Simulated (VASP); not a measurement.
CrN under changes of volume

One of the cells (9.713 Å³/atom); the others are scaled copies at fixed shape and fractional positions:

```xyz
2
Lattice="0.0000 2.1336 2.1336 2.1336 0.0000 2.1336 2.1336 2.1336 0.0000" Properties=species:S:1:pos:R:3 pbc="T T T"
Cr    3.2005    3.2005    3.2005
N     2.1336    2.1336    0.0000
```

The cell comes from a database or a generator and needn't be the stable form of this composition.

| Item | Value |
| --- | --- |
| Program | VASP 6.6.1 |
| Functional | LDA |
| Potentials or basis | VASP PAW LDA potentials, release 64 (Cr_pv, N) |
| Cutoff | 520 eV |
| k mesh | 8 × 8 × 8 |
| Occupations | fermi-dirac, width 0.05 eV |
| Spin | collinear spin, ferromagnetic start |
| Starting moments | [3.0, 0.0] μB |

```tsv
volume (Å³/atom)	energy over the lowest point (meV/atom)	pressure (GPa)	moment (μB per cell)
9.325	14.24	12.2	1.03
9.519	3.51	5.7	1.07
9.713	0.00	0.2	1.14
9.908	2.50	-4.8	1.22
10.102	?	?	?
```

Problem. What does the run at 10.102 Å³/atom give?

Solution. Energy over the lowest point 10.74 meV/atom; pressure -9.2 GPa; moment 1.29 μB per cell.

Worked out: A Birch-Murnaghan fit of order 2 (a polynomial in V^(-2/3)) to the other rows has its minimum at 9.73 Å³/atom with B0 = V·E''(V) = 258 GPa. It gives 10.83 meV/atom at 10.102 Å³/atom, against the run's 10.74, and -dE/dV = -9.0 GPa, against -9.2. A parabola through the other rows of the moment, of slope 0.584 μB per Å³/atom there, extrapolates to 1.32 μB, against the run's 1.29.

Energies are extrapolated to zero smearing.

Caveats: a cell with one magnetic atom can't hold antiferromagnetic order, which such compounds often take.

Timing: 4 timed runs behind this (LDA equation of state; inputs of 2 atoms) took 10 s of wall time each, on one MPI rank of Intel Xeon Platinum 8488C (Sapphire Rapids). Launch command: `mpirun -np 1 vasp_std > vasp.out`. The hosts were shared with other jobs.
